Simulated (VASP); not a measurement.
# Energy difference of two geometries: assorted systems

PBE, energy difference of two geometries, VASP 6.6.1.

| System | Space group | Second geometry | k mesh |
|---|---|---|---|
| Bi₂Se₃ | R-3m | volume scaled by 1.04 | 12 × 12 × 12 |
| CsPbBr₃ | Pm-3m | volume scaled by 0.94 | 8 × 8 × 8 |
| Nb | Im-3m | cell strained by +1.0% along z | 22 × 22 × 22 |
| Pd | Im-3m | volume scaled by 0.96 | 27 × 27 × 27 |
| Cs | Fm-3m | volume scaled by 0.94 | 14 × 14 × 14 |
| Hf | P6_3/mmc | volume scaled by 1.04 | 19 × 19 × 10 |
| Ta | Fm-3m | cell strained by +1.5% along z | 25 × 25 × 25 |
| Ir | Fm-3m | cell strained by +1.0% along z | 23 × 23 × 23 |
| Bi | Im-3m | volume scaled by 0.94 | 22 × 22 × 22 |

Order these by energy difference, the largest first.

## Answer

| System | Space group | Energy difference (eV/atom) |
|---|---|---|
| CsPbBr₃ | Pm-3m | 0.03476 |
| Bi | Im-3m | 0.03123 |
| Hf | P6_3/mmc | 0.01019 |
| Pd | Im-3m | 0.00817 |
| Nb | Im-3m | 0.00458 |
| Ta | Fm-3m | 0.00059 |
| Cs | Fm-3m | -0.00139 |
| Ir | Fm-3m | -0.00779 |
| Bi₂Se₃ | R-3m | -0.00947 |

## Input for Nb (Im-3m)

INCAR:
```
SYSTEM = Nb
ALGO = Normal
EDIFF = 1E-8
ENCUT = 620
GGA = PE
GGA_COMPAT = .FALSE.
ISIF = 2
ISMEAR = 2
LASPH = .TRUE.
LCHARG = .FALSE.
LREAL = .FALSE.
LWAVE = .FALSE.
NELM = 120
PREC = Accurate
SIGMA = 0.05
```

KPOINTS:
```
Automatic mesh
0
Gamma
  22 22 22
  0 0 0
```

POSCAR.step1:
```
Nb
1.0
   -1.6639500000      1.6639500000      1.6639500000
    1.6639500000     -1.6639500000      1.6639500000
    1.6639500000      1.6639500000     -1.6639500000
Nb
1
Direct
    0.0000000000      0.0000000000      0.0000000000
```

POSCAR.step2:
```
Nb
1.0
   -1.6639500000      1.6639500000      1.6805895000
    1.6639500000     -1.6639500000      1.6805895000
    1.6639500000      1.6639500000     -1.6805895000
Nb
1
Direct
    0.0000000000      0.0000000000      0.0000000000
```

Commands (each step's output is kept before the next begins):
```
cat potpaw_PBE.64/Nb_sv/POTCAR > POTCAR
cp POSCAR.step1 POSCAR
mpirun -np 1 vasp_std > vasp.out
cp POSCAR.step2 POSCAR
mpirun -np 1 vasp_std > vasp.out
```

Time and hardware: 9 timed runs behind this needed 48 s to 67 min of wall time each (median 1.7 min), on 1 to 4 MPI ranks of various AMD EPYC and Intel Xeon processors. The hosts were shared with other jobs.
